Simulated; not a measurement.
**Trial inputs on ZrSeS**

The reference input for the program (plane-wave DFT with PAW):

```yaml
crystal:
  lattice:
    - [3.7500238339, 0.0, 0.0]
    - [-1.8750119169, 3.2476159049, 0.0]
    - [0.0, 0.0, 6.2348208942]
  atoms:
    - { symbol: Zr, position: [0.66666667, 0.33333333, 0.01250955] }
    - { symbol: Se, position: [0.33333333, 0.66666667, 0.75337843] }
    - { symbol: S, position: [0.0, 0.0, 0.23411203] }
basis:
  ecutwfc: 420
kpoints:
  mp_grid: { grid: [6, 6, 4] }
hamiltonian:
  xc: pbe
scf:
  occupations: { method: gaussian, width: 0.1 }
output:
  forces: true
  stress: true
  eigenvalues: true
```

Command:

```bash
dft run input.yaml --threads 1 --pin off --max-ram 1331MiB --backend cpu --events-out ev --progress --plain --runs-dir out
```

The run converges in 7 SCF iterations on 24 irreducible k-points: pressure 0.57 GPa, largest force 0.116 eV/Å, gap on the sampled k-points 0.68 eV.

The inputs are trials, many of them unsound on purpose. Their numbers show the effect of the settings and aren't properties of the material. Each trial's input is given as a difference from the reference's; energies are extrapolated to zero smearing where there is one, and pressure is positive in compression. Charged cells sit in a uniform background, and their pressures hang on that convention.

Trial 1:

```diff
 crystal:
   atoms:
-    - { symbol: Zr, position: [0.66666667, 0.33333333, 0.01250955] }
+    - { symbol: Zr, position: [0.6666666667, 0.3333333333, 0.01250955], spin: 2.0 }
 basis:
+  xc_grid: 3
 kpoints:
-  mp_grid: { grid: [6, 6, 4] }
+  mp_grid: { kspacing: 1.4 }
 scf:
+  lower_state_search: "off"
+  n_extra_bands: 1
 output:
+  populations: true
+magnetization:
+  spin_polarized: true
+  magnetic_field: [0, 0, 10]
```

The program refuses the input:

```text
Error: inconsistent input (magnetization.magnetic_field, magnetization.spin_polarized): is a list, and a spin_polarized run has one axis for its moments and the field — type the one component along it in T, or set noncollinear: true in place of spin_polarized: true
```

Next try, with these keys changed back:

```diff
 crystal:
   atoms:
-    - { symbol: Zr, position: [0.6666666667, 0.3333333333, 0.01250955], spin: 2.0 }
+    - { symbol: Zr, position: [0.6666666667, 0.3333333333, 0.01250955] }
 scf:
-  lower_state_search: "off"
 output:
-  populations: true
-magnetization:
-  spin_polarized: true
-  magnetic_field: [0, 0, 10]
```

The run converges in 8 SCF iterations on 2 irreducible k-points: energy 316 meV per atom above the reference, pressure 2.77 GPa, largest force 0.405 eV/Å, gap on the sampled k-points 0.58 eV.

Trial 2:

```diff
 basis:
-  ecutwfc: 420
+  ecutwfc: 290
 scf:
+  max_iter: 80
+  convergence: { dr2_threshold: "1e-11 eV" }
```

The run converges in 10 SCF iterations on 24 irreducible k-points: energy 33.8 meV per atom above the reference, pressure 0.67 GPa, largest force 0.129 eV/Å, gap on the sampled k-points 0.67 eV. It warns that the cutoff lies under the recommended one, 420 eV for these potentials.

Trial 3:

```diff
-basis:
-  ecutwfc: 420
+basis: {}
 kpoints:
-  mp_grid: { grid: [6, 6, 4] }
+  mp_grid: { grid: [6, 2, 5] }
 hamiltonian:
-  xc: pbe
+  xc: revpbe
```

The run converges in 8 SCF iterations on 24 irreducible k-points: pressure 2.96 GPa, largest force 0.118 eV/Å, gap on the sampled k-points 0.66 eV. It warns that the mesh lowers the symmetry. Forces of revPBE on these PAW sets can be off by 10 %.

Trial 4:

```diff
 scf:
-  occupations: { method: gaussian, width: 0.1 }
+  occupations: { method: methfessel_paxton, width: 1.1 }
+  max_iter: 64
```

The run converges in 6 SCF iterations on 24 irreducible k-points: energy 13.7 meV per atom above the reference, pressure 0.13 GPa, largest force 0.102 eV/Å.

Trial 5:

```diff
 kpoints:
-  mp_grid: { grid: [6, 6, 4] }
+  mp_grid: { kspacing: 0.39 }
```

The run converges in 7 SCF iterations on 12 irreducible k-points: energy 7.07 meV per atom above the reference, pressure 0.68 GPa, largest force 0.098 eV/Å, gap on the sampled k-points 0.74 eV.

Trial 6:

```diff
 basis:
+  precision: f64
 hamiltonian:
-  xc: pbe
+  xc: blyp
 scf:
+  n_extra_bands: 0
+  max_iter: 94
```

The program refuses the input:

```text
Error: inconsistent input (scf.n_extra_bands, scf.occupations.method): n_bands = 17 leaves no empty band above the 17 bands per channel that the deck's 34 electrons occupy, and the occupations search for the Fermi level (a smearing at a finite width, or tetrahedra): a level found among occupied bands alone can fill a metal as an insulator …
```

Next try, with these keys changed back:

```diff
 scf:
-  n_extra_bands: 0
```

The run converges in 7 SCF iterations on 24 irreducible k-points: pressure 4.14 GPa, largest force 0.324 eV/Å, gap on the sampled k-points 0.72 eV. Forces of BLYP on these PAW sets can be off by 10 %.

Trial 7 (volume scaled):

```diff
 crystal:
   lattice:
-    - [3.7500238339, 0.0, 0.0]
-    - [-1.8750119169, 3.2476159049, 0.0]
-    - [0.0, 0.0, 6.2348208942]
+    - [3.7197803895, 0.0, 0.0]
+    - [-1.8598901947, 3.2214243138, 0.0]
+    - [0.0, 0.0, 6.1845378915]
+total_charge: -0.5
-basis:
-  ecutwfc: 420
+basis: {}
 kpoints:
-  mp_grid: { grid: [6, 6, 4] }
+  mp_grid: { grid: [3, 3, 2] }
 hamiltonian:
-  xc: pbe
+  xc: blyp
 scf:
+  max_iter: 80
+  convergence: { dr2_threshold: "1e-9 eV" }
```

The run converges in 12 SCF iterations on 6 irreducible k-points: pressure 5.19 GPa (with the neutralising background of the charged cell), largest force 0.844 eV/Å, no gap. It warns that the SCF threshold is loose for the stress.

Trial 8:

```diff
+total_charge: 2
 hamiltonian:
-  xc: pbe
+  xc: revpbe
```

The run converges in 9 SCF iterations on 24 irreducible k-points: pressure 9.22 GPa (with the neutralising background of the charged cell), largest force 1.403 eV/Å, no gap.

Wall time of the runs with 3 atoms in the input, where recorded: PBE single point (5 runs), 3.6 to 8.4 s each; BLYP single point (2 runs), 6.1 to 9 s each; revPBE single point (2 runs), 10 to 12 s each. They ran on one thread (processor not recorded). The times give a sense of scale, and aren't a controlled comparison. The program was a development build.
